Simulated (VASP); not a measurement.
Input of a VASP 6.6.1 run:

Contents of INCAR:

```
  ALGO = Normal
  EDIFF = 1E-6
  EDIFFG = -0.01
  ENCUT = 600
  GGA = PE
  IBRION = 2
  ISIF = 3
  ISMEAR = 1
  LASPH = True
  LCHARG = False
  LREAL = False
  LWAVE = False
  NELM = 80
  NSW = 90
  PREC = Accurate
  SIGMA = 0.1
```

File KPOINTS:

```
k-points
0
Gamma
  14 14 14
```

Contents of POSCAR:

```
LuH2
1.0
    0.0000000000      2.5165000000      2.5165000000
    2.5165000000      0.0000000000      2.5165000000
    2.5165000000      2.5165000000      0.0000000000
Lu H
1 2
Direct
    0.0000000000      0.0000000000      0.0000000000
    0.2500000000      0.2500000000      0.2500000000
    0.7500000000      0.7500000000      0.7500000000
```

Potentials or basis: VASP PAW PBE potentials, release 64 (Lu, H).

Command:

```bash
$ cat potpaw_PBE.64/Lu/POTCAR potpaw_PBE.64/H/POTCAR > POTCAR
$ mpirun -np 1 vasp_std > vasp.out
```

(1) Estimate the relaxed cell.

(2) What does it give for the band gap on the k mesh?

(3) Predict the space group after relaxing (to 0.05 Å).

(4) Predict the relaxed volume.

Results:

(1) a = 3.555 Å, b = 3.555 Å, c = 3.555 Å, α = 60.00°, β = 60.00°, γ = 60.00°.

(2) none (metal or under the smearing width).

(3) Fm-3m (No. 225).

(4) 10.59 Å³/atom.

The PBE cell relaxation behind this (3 atoms in its input) took 84 s of wall time on one MPI rank of Intel Xeon Platinum 8375C (Ice Lake). The host was shared, so the time is rough.
